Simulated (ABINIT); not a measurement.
A run of ABINIT 10.8.3 (patched build):

File run.abi:

```
# Pseudopotentials
pp_dirpath "./"
pseudos "Ni.GGA_PBE-JTH.xml, Ti.GGA_PBE-JTH.xml"

# Structure
acell 2.98806613 2.98806613 2.98806613 Angstrom
rprim
     1.0000000000     0.0000000000     0.0000000000
     0.0000000000     1.0000000000     0.0000000000
     0.0000000000     0.0000000000     1.0000000000
ntypat 2
znucl 28 22
natom 2
typat 1 2
xred
     0.0000000000     0.0000000000     0.0000000000
     0.5000000000     0.5000000000     0.5000000000

# Plane-wave basis
ecut 41.0
pawecutdg 63.0
pawxcdev 0

# k points
kptopt 1
ngkpt 9 9 9
nshiftk 1
shiftk 0.0 0.0 0.0

# Exchange and correlation
ixc -116133

# Bands and occupations
nband 20
occopt 3
tsmear 0.05 eV

# Spin
nsppol 2
spinat
     0.0000000000     0.0000000000     2.5000000000
     0.0000000000     0.0000000000     2.5000000000

# SCF cycle
nstep 100
tolvrs 1.0e-9

# Output
iomode 3
prtwf 0
prtden 0
prteig 0
prtebands 0
enunit 1
```

Potentials or basis: JTH PAW PBE v2.0.

Run with:

```bash
$ abinit run.abi > log 2>&1
```

Hardware: 1 thread of Intel(R) Xeon(R) Platinum 8375C CPU @ 2.90GHz (Ice Lake) (shared host).

How long does it take, and how much memory?

Run time: 3.8 min on 1 thread of Intel(R) Xeon(R) Platinum 8375C CPU @ 2.90GHz (Ice Lake), on a shared host, peak memory 0.22 GiB. Counts: scf iterations 31, mpi ranks 1, k points 35, bands 20, plane waves 2287.
